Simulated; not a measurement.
# CdCu2GeSe4: the band gap up the ladder of functionals

An exercise on one series of results from a longer session: the logs are not shown, and one member is left open.

Code: an electronic-structure code. PAW datasets, plane waves. The values are computed, spin-unpolarised, and not measurements.

## The cell

The cell was relaxed beforehand with r2SCAN.

Space group I-42m (No. 121), tetragonal; a = 5.772 Å, c = 11.091 Å in the conventional setting, 23.10 Å³ an atom. Around Cd lie 4 Se at 2.66 Å; around Cu lie 4 Se at 2.41 Å; around Ge lie 4 Se at 2.41 Å; around Se lie 1 Ge at 2.41 Å and 2 Cu at 2.41 Å and 1 Cd at 2.66 Å.

Coordinates:

Space group I-42m (No. 121). a = 5.772 Å, b = 5.772 Å, c = 11.091 Å, α = 90.00°, β = 90.00°, γ = 90.00°
```tsv
atom	site	symmetry	x	y	z
Cd	2a	-42m	0.0000	0.0000	0.0000
Cu	4d	-4..	0.5000	0.0000	0.2500
Ge	2b	-42m	0.5000	0.5000	0.0000
Se	8i	..m	0.2694	0.2694	0.1353
```

Set-up of the first run:

Contents of input.yaml:

```yaml
crystal:
  lattice:
    - [-2.8860577923, 2.8860577923, 5.5455851016]
    - [2.8860577923, -2.8860577923, 5.5455851016]
    - [2.8860577923, 2.8860577923, -5.5455851016]
  atoms:
    - { symbol: Cd, position: [0.0, 0.0, 0.0] }
    - { symbol: Cu, position: [0.25, 0.75, 0.5] }
    - { symbol: Cu, position: [0.75, 0.25, 0.5] }
    - { symbol: Ge, position: [0.5, 0.5, 0.0] }
    - { symbol: Se, position: [0.4046176152, 0.4046176152, 0.5387334865] }
    - { symbol: Se, position: [0.5953823848, 0.1341158714, 0.0] }
    - { symbol: Se, position: [0.8658841286, 0.8658841286, 0.4612665135] }
    - { symbol: Se, position: [0.1341158714, 0.5953823848, 0.0] }
kpoints:
  mp_grid: { grid: [6, 6, 6] }
  band_path:
    path:
      - [[0.0, 0.0, 0.0], [1.292794692489e-17, -1.292794692489e-17, 0.5], [0.25, 0.25, 0.25], [5.966556926983e-18, 0.5, -5.966556926983e-18], [0.0, 0.0, 0.0], [0.5, 0.5, -0.5], [0.317710388705, 0.682289611295, -0.317710388705]]
      - [[-0.317710388705, 0.317710388705, 0.317710388705], [0.0, 0.0, 0.0]]
      - [[1.292794692489e-17, -1.292794692489e-17, 0.5], [-0.1354207774101, 0.1354207774101, 0.5]]
      - [[0.5, 0.5, -0.1354207774101], [0.5, 0.5, -0.5]]
    npoints: 10
hamiltonian:
  xc: pbe
scf:
  occupations: { method: fermi_dirac, width: 0.02 }
  n_extra_bands: 6
output:
  forces: true
  stress: true
  eigenvalues: true
```

The run is started by

```
> dft run input.yaml --threads 8 --pin off --max-ram 20275MiB --backend cpu --events-out ev --progress --plain --runs-dir out
```

Steps of the session up to this table: PBE bands along the symmetry lines; r2SCAN at the same geometry; HSE06; PBE+SOC; PBE0 at the same geometry; LDA.

One table of the session follows, with a row left open; its other results are not shown here.

| level | gap (eV) |
| --- | --- |
| PBE | 0.00 |
| r2SCAN | ? |
| HSE06 | 0.85 |
| PBE+SOC | 0.00 |
| PBE0 | 1.45 |
| LDA | 0.00 |

Q: Estimate the row for r2SCAN from the others.

As computed: gap (eV): 0.16. In the column «gap (eV)» it lies between LDA (0.00) and HSE06 (0.85).

Meshes: PBE 6×6×6, r2SCAN 6×6×6, HSE06 4×4×4, PBE+SOC 6×6×6, PBE0 4×4×4, LDA 6×6×6

What this shows: PBE finds no gap, while r2SCAN, HSE06, PBE0 open one of up to 1.45 eV: the level of theory decides whether this is called a metal. The calculation is for fixed nuclei; the measurement holds lattice motion too.

Limits of these values: Warnings in the runs' records: stress scf threshold loose, stress exchange threshold loose.

Cost: 6 timed runs behind this (inputs of 8 atoms) needed 6.5 s to 2.3 min of wall time each (median 25 s), on 8 threads of Intel Xeon 6975P-C (Granite Rapids). Of these: LDA single point, 6.5 s; PBE band structure, 8.9 s; r2SCAN single point, 12 s; HSE06 single point, 2.2 min; PBE0 single point, 2.3 min. Each time covers all that its run computed. The hosts were shared with other jobs. The program was a development build.
